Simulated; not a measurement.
**AlAgS2: input and output**

input.yaml

```yaml
crystal:
  lattice:
    - [0.0, 5.647852, 0.0]
    - [5.647852, 0.0, 0.0]
    - [2.823926, 2.823926, -5.087529]
  atoms:
    - { symbol: Ag, position: [0.0, 0.0, 0.0] }
    - { symbol: Ag, position: [0.75, 0.25, 0.5] }
    - { symbol: Al, position: [0.5, 0.5, 0.0] }
    - { symbol: Al, position: [0.25, 0.75, 0.5] }
    - { symbol: S, position: [0.375, 0.425, 0.75] }
    - { symbol: S, position: [0.575, 0.125, 0.25] }
    - { symbol: S, position: [0.875, 0.825, 0.75] }
    - { symbol: S, position: [0.175, 0.625, 0.25] }
  symmetry: { tolerance: 0.0003 }
kpoints:
  mp_grid: { grid: [5, 5, 5], shift: [0, 0, 0] }
  band_path:
    path:
      - [0.0, 0.0, 0.0]
      - [0.5, 0.5, 0.5]
      - [0.5, 0.5, 0.25]
      - [0.0, 0.5, 0.0]
      - [0.0, 0.0, 0.0]
      - [0.0, 0.0, -0.5]
      - [0.0, 0.3459496, -0.3270252]
      - [0.0, 0.6540504, 0.3270252]
      - [0.0, 0.0, 0.0]
      - [0.5, 0.5, 0.5]
      - [0.3459496, 0.6540504, 0.5]
    npoints: 6
magnetization:
  spin_polarized: false
scf:
  occupations: { method: fermi_dirac, width: 0.0915 }
  lower_state_search: "off"
  max_iter: 200
hamiltonian:
  pseudopotentials: { kind: paw }
  xc: r2scan
basis:
  ecutwfc: 500
  fft_grid_basis: typed
output:
  forces: true
  stress: true
  eigenvalues: true
  bader: true
  populations: true
  elf: true
  write_potential: true
  volumetric_format: npy
  dos:
    e_range: [-12, 8]
    de: 0.05
    projected: { site_lists: { Ag: [Ag], Al: [Al], S: [S] } }
checkpoint:
  read: saved_state
```

The saved state is an earlier solution for the same cell, perhaps on another mesh. 

Excerpt of what it printed:

```
Free energy (F): -19919.1567 eV
Harris-Foulkes:  -19919.1567 eV  (|F-HF|=1.12e-8)
Internal energy: -19919.1567 eV  (E = F + TS)
E sigma→0 (E₀):  -19919.1567 eV
Entropy (-TS):    0.0000 eV (-0.000 meV/atom)
Fermi energy:    8.2230 eV
--- Per-component energies (eV) ---
  E_band       = -813.5743
  E_kinetic    = 1540.7516
  E_local      = -7935.8167  (includes V_loc(G=0)·N_el)
  E_nonlocal   = 298.7816
  E_hartree    = 3540.7977
  E_xc         = -799.8364
  E_vxc        = -969.4464  (∫ρ·V_xc dr)
  E_paw        = -11233.3201  (= ΣΔE_a)
  E_vpaw       = -887.6302  (= ΣTr[D̂ρ^β])
  E_aug_tail   = 0.0001  (compensation charges beyond the density's cutoff)
  E_vtau       = 58.1744  (kinetic-family band-sum trace: ∫τ·v_τ [+ j·A + Jᵃ·Aᵃ] dr)
  E_ewald      = -5328.9365
  E_core_change = -1.5779  (= ΣΔE_core)
  E_smearing   =  0.0000  (= −TS)
--- Forces (eV/Å), atoms counted from 1 ---
  atom   1  Ag     0.0000     0.0000     0.0000
  atom   2  Ag     0.0000     0.0000     0.0000
  atom   3  Al     0.0000     0.0000     0.0000
  atom   4  Al     0.0000     0.0000     0.0000
  atom   5  S     -0.4809     0.0000     0.0000
  atom   6  S      0.0000     0.4809     0.0000
  atom   7  S      0.4809     0.0000     0.0000
  atom   8  S      0.0000    -0.4809     0.0000
--- Stress (GPa, compression-positive) ---
        4.3332       0.0000       0.0000
        0.0000       4.3332       0.0000
        0.0000       0.0000       4.0699
  P = ⅓ Tr σ = 4.2454 GPa (42.454 kbar)
--- Löwdin populations: 8 sites ---
  site symbol       q [e]
     0     Ag     18.3952
     1     Ag     18.3952
     2     Al      2.3590
     3     Al      2.3590
     4      S      6.5036
     5      S      6.5036
     6      S      6.5036
     7      S      6.5036
  spilling = 0.0070 (of n_electrons = 68.0000)
--- Bader charges: 8 sites ---
  site symbol  charge [e]  shift [e]
     0     Ag      0.4418     0.0033
     1     Ag      0.4418     0.0033
     2     Al      2.3714     0.0004
     3     Al      2.3714     0.0004
     4      S     -1.4066     0.0019
     5      S     -1.4066     0.0019
     6      S     -1.4066     0.0019
     7      S     -1.4066     0.0019
```

Absolute energies hang on the potentials; compare differences alone.

Origin: a database entry at a rescaled volume.

Run time: the run behind this (8 atoms in its input) took 1.8 min (wall time) on one thread (processor not recorded). The program was a development build.
